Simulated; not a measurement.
CaS (Oldhamite): the effect of functional

The system is CaS (Oldhamite).

```
Ca S
1.0
     0.00000    2.78496    2.78496
     2.78496    0.00000    2.78496
     2.78496    2.78496    0.00000
Ca S
1 1
Direct
  0.00000 0.00000 0.00000
  0.50000 0.50000 0.50000
```

The cell isn't the ideal one: volume scaled by 0.94.

Alike in all runs:

```yaml
Program: an electronic-structure code
Task: single point
Potentials_or_basis: all-electron LAPW, scalar-relativistic
Cutoff: 174 eV (chosen from the basis error)
Basis_error_allowed: 0.001 eV/atom
k_mesh: 8 × 8 × 8
Occupations: fermi-dirac, width 0.05 eV
Spin: no spin polarisation
```

```csv
functional,gap on the mesh (eV),pressure (GPa)
LDA,1.98,-0.2
PBEsol,2.07,2.2
r2SCAN,?,?
```

Question: What does the run with functional r2SCAN give?

Answer: gap on the mesh 2.63 eV; pressure 4.7 GPa.

A k mesh can miss the band edges.

Wall times with 2 atoms in the input: LDA single point, 3.4 s; PBEsol single point, 3.5 s; r2SCAN single point, 4.9 s. They ran on one thread of AMD EPYC 7R43 (Zen 3). This isn't a like-for-like benchmark. The hosts were shared, and the program was a development build.
